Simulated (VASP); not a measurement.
# ZnSe in VASP: one cell, several levels of theory

Aim: gap, levels, forces and stress of ZnSe in the zincblende structure at fixed geometry. Runs: PBE, r2SCAN. The results are then set beside those of the unnamed code for the same cell.

The runs shown are made with VASP 6.6.1. PAW datasets, plane waves. Computed at 0 K without zero-point motion; spin polarisation is off.

**What was measured.**

From “Alloy Disordering Effects on the Thermal Conductivity and Energy Gap Temperature Dependence of Cd1−xZnxSe Ternary Crystals Grown by the Bridgman Method”, 2023, pmc:10253836, for a bulk crystal of ZnSe at 300 K: band gap 2.695 ± 0.003 eV (an exciton energy, a little under the gap).

The results are compared with them further down.

### 1 Starting point

The cell comes from an earlier relaxation with r2SCAN in another program.

Space group F-43m (No. 216), cubic; a = 5.665 Å in the conventional setting, 22.72 Å³ an atom. Near Zn stand 4 Se at 2.45 Å; near Se stand 4 Zn at 2.45 Å.

As a file:

```
CELL_PARAMETERS angstrom
0.00000 2.83242 2.83242
2.83242 0.00000 2.83242
2.83242 2.83242 0.00000
ATOMIC_POSITIONS crystal
Zn 0.00000 0.00000 0.00000
Se 0.25000 0.25000 0.25000
```

### 2 Single point with PBE

Contents of INCAR:

```
ENCUT = 520.000000
SIGMA = 0.020000
EDIFF = 1.00e-07
GGA = PE
PREC = Accurate
IBRION = -1
ISIF = 2
ISMEAR = -1
NBANDS = 16
NELM = 120
NSW = 0
LASPH = .TRUE.
LCHARG = .FALSE.
LWAVE = .FALSE.
LREAL = .FALSE.
```

Contents of KPOINTS:

```
KPOINTS created by Atomic Simulation Environment
0
Gamma
8 8 8
0 0 0
```

Contents of KPOINTS_OPT:

```
special points
6
Reciprocal
0.0000000000 0.0000000000 0.0000000000 1
-0.5000000000 -0.5000000000 0.0000000000 1
-0.3750000000 -0.3750000000 0.2500000000 1
-0.3750000000 0.0000000000 0.3750000000 1
0.0000000000 0.0000000000 0.5000000000 1
-0.5000000000 -0.2500000000 0.2500000000 1
```

Contents of POSCAR:

```
Zn Se
 1.0000000000000000
    -0.0000000000000000    2.8324206848428668    2.8324206848428668
     2.8324206848428668    0.0000000000000000    2.8324206848428668
     2.8324206848428668    2.8324206848428668    0.0000000000000000
 Zn  Se
   1   1
Cartesian
  0.0000000000000000  0.0000000000000000 -0.0000000000000000
  1.4162103424214334  1.4162103424214334  1.4162103424214334
```

The run uses the recommended PBE PAW datasets (18 valence electrons a neutral cell).

On the command line:

```console
mpirun -np 1 vasp_std
```

Standard output, without the iteration lines:

```text
POSCAR found type information on POSCAR ZnSe
 POSCAR found :  2 types and       2 ions
 LDA part: xc-table for (Slater+PW92), standard interpolation
 POSCAR, INCAR and KPOINTS ok, starting setup
 FFT: planning ... GRIDC
 FFT: planning ... GRID_SOFT
 FFT: planning ... GRID
 WAVECAR not read
 entering main loop
 Start KPOINTS_OPT (optional k-point list driver)
k-point batch [1-6\6]
```

OSZICAR:

```text
N       E                     dE             d eps       ncg     rms          rms(c)
DAV:   1     0.855089134545E+02    0.85509E+02   -0.87729E+03   928   0.127E+03
DAV:   2    -0.921847100742E+00   -0.86431E+02   -0.81449E+02  1032   0.249E+02
DAV:   3    -0.626521018401E+01   -0.53434E+01   -0.53227E+01  1152   0.604E+01
DAV:   4    -0.630711465844E+01   -0.41904E-01   -0.41901E-01  1120   0.562E+00
DAV:   5    -0.630731136321E+01   -0.19670E-03   -0.19670E-03  1168   0.355E-01    0.476E+00
DAV:   6    -0.603810082272E+01    0.26921E+00   -0.53278E-01  1376   0.238E+01    0.363E+00
DAV:   7    -0.601900676329E+01    0.19094E-01   -0.15361E-01  1056   0.350E+00    0.155E+00
DAV:   8    -0.601879379386E+01    0.21297E-03   -0.43862E-03  1272   0.675E-01    0.451E-01
DAV:   9    -0.601902382106E+01   -0.23003E-03   -0.10934E-03  1080   0.251E-01    0.662E-02
DAV:  10    -0.601913079999E+01   -0.10698E-03   -0.19090E-04  1160   0.103E-01    0.217E-02
DAV:  11    -0.601912427696E+01    0.65230E-05   -0.35944E-05  1112   0.508E-02    0.475E-03
DAV:  12    -0.601912539680E+01   -0.11198E-05   -0.48466E-06  1168   0.130E-02    0.267E-03
DAV:  13    -0.601912557189E+01   -0.17509E-06   -0.48805E-07  1120   0.521E-03    0.999E-04
DAV:  14    -0.601912557608E+01   -0.41962E-08   -0.35099E-08   944   0.204E-03
   1 F= -.60191256E+01 E0= -.60191256E+01  d E =-.644778E-11
       N       E                     dE             ncg
DAV:   1     0.724880169005E+03   -0.31736E+04      192
DAV:   2     0.219767117965E+03   -0.50511E+03      232
DAV:   3     0.188630512691E+03   -0.31137E+02      224
DAV:   4     0.188407967150E+03   -0.22255E+00      256
DAV:   5     0.188407021105E+03   -0.94605E-03      224
DAV:   6     0.188407013253E+03   -0.78522E-05      240
DAV:   7     0.188407013167E+03   -0.85469E-07      240
```

The lines after F= are the extra pass for the points of KPOINTS_OPT, at fixed density; their E is not a total energy.

From OUTCAR:

```text
k-points           NKPTS =     29   k-points in BZ     NKDIM =     29   number of bands    NBANDS=     16

   NELECT =      18.0000    total number of electrons

   dimension x,y,z NGX =    30 NGY =   30 NGZ =   30
   dimension x,y,z NGXF=    60 NGYF=   60 NGZF=   60

  energy-cutoff  :      520.00
  volume of cell :       45.45
      direct lattice vectors                 reciprocal lattice vectors
     0.000000000  2.832420685  2.832420685    -0.176527450  0.176527450  0.176527450
     2.832420685  0.000000000  2.832420685     0.176527450 -0.176527450  0.176527450
     2.832420685  2.832420685  0.000000000     0.176527450  0.176527450 -0.176527450

 k-points in reciprocal lattice and weights: KPOINTS created by Atomic Simulation Env
   0.00000000  0.00000000  0.00000000       0.002
   0.12500000  0.00000000  0.00000000       0.016
   0.25000000  0.00000000  0.00000000       0.016
   0.37500000  0.00000000  0.00000000       0.016
   0.50000000  0.00000000  0.00000000       0.008
   0.12500000  0.12500000  0.00000000       0.012
   0.25000000  0.12500000  0.00000000       0.047
   0.37500000  0.12500000  0.00000000       0.047
[... 21 more k-points ...]

 E-fermi :   2.0354

 k-point     1 :       0.0000    0.0000    0.0000
  band No.  band energies     occupation
      1     -11.6428      2.00000
      2      -4.9255      2.00000
      3      -4.9255      2.00000
      4      -4.9255      2.00000
      5      -4.5544      2.00000
      6      -4.5544      2.00000
      7       1.6258      2.00000
      8       1.6258      2.00000
      9       1.6258      2.00000
     10       2.9220      0.00000
     11       7.4258      0.00000
     12       7.4258      0.00000
     13       7.4258      0.00000
     14      11.5589      0.00000
     15      13.0891      0.00000
     16      13.0891      0.00000

 k-point     2 :       0.1250    0.0000    0.0000
  band No.  band energies     occupation
      1     -11.5418      2.00000
      2      -4.9186      2.00000
      3      -4.9096      2.00000
      4      -4.9096      2.00000
      5      -4.5558      2.00000
      6      -4.5558      2.00000
      7       0.3069      2.00000
      8       1.4733      2.00000
      9       1.4733      2.00000
     10       3.9074      0.00000
     11       7.3713      0.00000
     12       7.6802      0.00000
     13       7.6802      0.00000
     14      12.3057      0.00000
     15      12.3057      0.00000
     16      12.4242      0.00000

 k-point     3 :       0.2500    0.0000    0.0000
  band No.  band energies     occupation
      1     -11.2796      2.00000
      2      -4.8746      2.00000
      3      -4.8746      2.00000
      4      -4.8634      2.00000
      5      -4.5543      2.00000
      6      -4.5543      2.00000
      7      -1.4249      2.00000
      8       1.1476      2.00000
      9       1.1476      2.00000
     10       4.3773      0.00000
     11       8.0590      0.00000
     12       8.0590      0.00000
     13       8.1987      0.00000
     14      12.0693      0.00000
     15      12.0693      0.00000
     16      12.3490      0.00000

 k-point     4 :       0.3750    0.0000    0.0000
  band No.  band energies     occupation
      1     -10.9851      2.00000
      2      -4.8466      2.00000
      3      -4.8466      2.00000
      4      -4.6685      2.00000
      5      -4.5436      2.00000
      6      -4.5436      2.00000
      7      -2.8697      2.00000
      8       0.8641      2.00000
      9       0.8641      2.00000
     10       4.2554      0.00000
     11       8.0740      0.00000
     12       8.0740      0.00000
     13       9.6623      0.00000
     14      12.0738      0.00000
     15      13.1850      0.00000
     16      13.1850      0.00000

 k-point     5 :       0.5000    0.0000    0.0000
  band No.  band energies     occupation
      1     -10.8511      2.00000
      2      -4.8376      2.00000
      3      -4.8376      2.00000
      4      -4.5359      2.00000
      5      -4.5359      2.00000
      6      -4.3952      2.00000
      7      -3.6117      2.00000
      8       0.7556      2.00000
      9       0.7556      2.00000
     10       4.1709      0.00000
     11       8.0057      0.00000
     12       8.0057      0.00000
     13      10.2093      0.00000
     14      12.6053      0.00000
     15      14.7384      0.00000
     16      14.7384      0.00000

 k-point     6 :       0.1250    0.1250    0.0000
  band No.  band energies     occupation
      1     -11.5081      2.00000
      2      -4.9338      2.00000
      3      -4.8955      2.00000
      4      -4.8955      2.00000
      5      -4.5658      2.00000
      6      -4.5473      2.00000
      7       0.3061      2.00000
      8       1.2000      2.00000
      9       1.2000      2.00000
     10       4.3527      0.00000
     11       6.6820      0.00000
     12       8.0943      0.00000
     13       8.0943      0.00000
     14      11.0767      0.00000
     15      12.8713      0.00000
     16      13.3096      0.00000

 k-point     7 :       0.2500    0.1250    0.0000
  band No.  band energies     occupation
      1     -11.2989      2.00000
      2      -4.9166      2.00000
      3      -4.8584      2.00000
      4      -4.8547      2.00000
      5      -4.5711      2.00000
      6      -4.5409      2.00000
      7      -0.9854      2.00000
      8       0.8187      2.00000
      9       0.8665      2.00000
     10       5.0584      0.00000
     11       6.6271      0.00000
     12       8.5299      0.00000
     13       8.6763      0.00000
     14      10.7435      0.00000
     15      13.1683      0.00000
     16      13.7419      0.00000

 k-point     8 :       0.3750    0.1250    0.0000
  band No.  band energies     occupation
      1     -11.0108      2.00000
      2      -4.8603      2.00000
      3      -4.8256      2.00000
      4      -4.7485      2.00000
      5      -4.5514      2.00000
      6      -4.5336      2.00000
      7      -2.4022      2.00000
      8       0.4271      2.00000
      9       0.5550      2.00000
     10       5.0580      0.00000
     11       7.3722      0.00000
     12       8.7803      0.00000
     13       8.8059      0.00000
     14      11.9438      0.00000
     15      13.3910      0.00000
     16      13.9257      0.00000

[... the tables of k-points 9 to 29 left out ...]

  Total        0.6917476      0.6917476      0.6917476     -0.0000000     -0.0000000      0.0000000
  in kB       24.3868088     24.3868088     24.3868088     -0.0000000     -0.0000000      0.0000000
  external PRESSURE =      24.3868088 kB  Pullay stress =       0.0000000 kB

 POSITION                                       TOTAL-FORCE (eV/Angst)
 -----------------------------------------------------------------------------------
      0.00000      0.00000      0.00000        -0.000000     -0.000000     -0.000000
      1.41621      1.41621      1.41621         0.000000      0.000000      0.000000
 -----------------------------------------------------------------------------------
    total drift:                               -0.000001     -0.000001     -0.000001

  FREE ENERGIE OF THE ION-ELECTRON SYSTEM (eV)
  ---------------------------------------------------
  free  energy   TOTEN  =        -6.0191255761 eV

  energy  without entropy=       -6.0191255761  energy(sigma->0) =       -6.01912558
```

Hardware: 1 MPI rank of Intel Xeon Platinum 8488C, shared host.

The levels at the points of KPOINTS_OPT are read from vasprun.xml.

Band energies at the special points (eV, zero at the top of v, the last band that the electrons fill by count):

```
point    v−1      v     c   c+1
    Γ   0.00   0.00  1.30  5.80
    X  -2.19  -2.19  2.98  3.46
    U  -3.09  -1.80  3.58  5.60
    K  -3.09  -1.80  3.58  5.60
    L  -0.87  -0.87  2.55  6.38
    W  -2.77  -2.67  5.48  5.56
```

Gap with PBE: 1.30 eV, direct (Γ). The pressure is 2.44 GPa; the forces vanish within 0.01 eV/Å.

[end of part 1 of 2]

Wall times with 2 atoms in the input: PBE single point, 31 s; r2SCAN single point, 93 s. They ran on one MPI rank of Intel Xeon Platinum 8488C. The times give a sense of scale, and aren't a controlled comparison. The machines were shared, so the times are rough.
